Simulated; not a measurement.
**TaS2: equation of state with revPBE+U**

The system is TaS2.

```
Ta S
1.0
     3.35000    0.00000    0.00000
    -1.67500    2.90119    0.00000
     0.00000    0.00000    5.86000
Ta S
1 2
Direct
  0.00000 0.00000 0.00000
  0.66667 0.33333 0.75000
  0.33333 0.66667 0.25000
```

```
Program                  : unnamed code
Task                     : equation of state
Functional               : revPBE
Potentials or basis      : all-electron LAPW, inner shells corrected to Dirac's equation
Basis error allowed      : 0.001 eV/atom
k mesh                   : 9 × 9 × 5
Occupations              : cold, width 0.15 eV
Spin                     : no spin polarisation
Hubbard terms            : Ta d U = 1 eV
Start of the occupations : auto
Double counting          : fll
Hubbard projectors       : atomic
```

* Equilibrium volume: 20.50 Å³/atom (rough: see the caveat)
* Bulk modulus at fixed shape and positions: 116 GPa (rough)

Energy against volume, from the lowest point:
```csv
volume (Å³/atom),energy (meV/atom)
17.845,154.95
18.225,109.09
18.605,72.28
18.984,43.70
19.364,22.57
19.744,8.21
20.123,0.00
```

All runs of the series together: 2.3 min on 2 threads of Arm Neoverse V1, with other jobs on the host.

Caveat: the minimum lies near or beyond the end of the volumes run; U is the effective U less J, on atomic orbitals that reach past the spheres; the cell was scaled at fixed shape and fractional positions, which overstates the stiffness of a crystal with free parameters, most of all of layers and chains; this functional lacks dispersion, which binds the layers, so the pressure and a relaxed spacing across them are unreliable. Spin-orbit coupling is left out, which matters for the levels of Ta.
